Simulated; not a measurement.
All numbers below come from DFT PBE, scalar-relativistic, plane waves, PAW. All cells share a 420 eV cutoff and Γ-centred k meshes spaced at most about 0.3 Å⁻¹ (about 0.25 or finer for metals, 2π included). No spin polarisation.

Temperature and zero-point effects are left out.

Task: Which of these relaxed structures of Rb3Sb is the lowest in energy?
A. Space group R-3c (No. 167), trigonal, a = 8.583 Å, c = 27.056 Å. Around Rb lie 2 Sb at 3.60 Å; around Sb lie 6 Rb at 3.60 Å.
B. Space group Fm-3m (No. 225), cubic, a = 8.964 Å. Rb on a site of symmetry m-3m has 8 Rb at 3.88 Å and 6 Sb at 4.48 Å; around Rb on a site of symmetry -43m lie 4 Sb at 3.88 Å, 4 Rb at 3.88 Å and 6 Rb at 4.48 Å; Sb has 8 Rb at 3.88 Å and 6 Rb at 4.48 Å.

Result: B. The other, A, lies 83 meV/atom higher. Forms: B BiF3 (D0_3) type, Fm-3m; A anti-AlF3 type, R-3c. Counting Rb atoms around Sb (those within 1.25 times the shortest such distance or 1.15 times the sum of covalent radii; a plus sign parts nearer from farther groups): B has Sb 8+6; A has Sb 6. Origin: A, invented; B, reached from a Materials Project cell, among other starts. The lowest form computed isn't among them: it has the Na3As type, space group P6_3/mmc (No. 194), 50.8 Å³/atom, is reached from a Materials Project cell and lies 33 meV/atom below the best shown.

Spin–orbit coupling, which can matter for Sb, is left out. Cells relaxed within their symmetry can be saddle points. Some types were kept out of the candidates beforehand, so the set may lack a known form.
